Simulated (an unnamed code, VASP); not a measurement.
**Two plane-wave programs on CuO (Tenorite)**

```
Cu O
1.0
     2.34465   -1.71340    0.00000
     2.34465    1.71340    0.00000
    -0.86055    0.00000    5.05944
Cu O
2 2
Direct
  0.49680 0.00320 0.50000
  0.00320 0.49680 0.00000
  0.40560 0.57140 0.75370
  0.57140 0.40560 0.25370
```

Alike in both runs: task single point; functional PBE; k mesh 10 × 10 × 5; occupations fermi-dirac, width 0.05 eV; no spin polarisation.

|  | VASP | unnamed code |
| --- | --- | --- |
| version | VASP 6.6.1 | unnamed code |
| potentials or method | VASP PAW PBE potentials, release 64 (Cu, O) | unnamed-code PAW |
| plane-wave cutoff (eV) | 520 | 420 |
| valence electrons in the cell | 34 | 50 |

|  | VASP | unnamed code | unnamed code less VASP |
| --- | --- | --- | --- |
| gap on the k mesh at the Fermi level (eV) | none | none | - |
| pressure (GPa) | 6.4 | 5.7 | -0.66 |
| largest component of the traceless stress (GPa) | 1.83 | 1.74 | -0.088 |
| rms of the force components (eV/Å) | 0.444 | 0.433 | -0.0111 |

Atom by atom the forces differ by 0.024 eV/Å (rms over components). A gap of «none» marks a metal or a gap that the smearing closes. With one functional, cell and mesh, what is left measures potentials, basis and numerics. The two sets of potentials don't hold the same shells in valence.

Caveats: the run has no spin polarisation; semilocal functionals often make such compounds metallic where correlation or magnetic order opens a gap, which also shifts bond lengths; the pressure holds a Pulay correction of +0.7 GPa for the finite cutoff (unnamed code). With open d or f shells a metallic result of PBE can be an artefact of self-interaction; +U or a hybrid may open a gap.

Time and hardware:

- unnamed code: 16 s of wall time on 1 thread of an Intel Xeon at 2.3 GHz, started by `dft run input.yaml --threads 1 --pin off --max-ram 3584MiB --backend cpu --events-out ev --progress --plain --runs-dir out`.

Each time is that of a single run on a host shared with other jobs, which can slow it. A time includes anything else that the run computed. The unnamed code was a development build. These times show the scale of the cost.
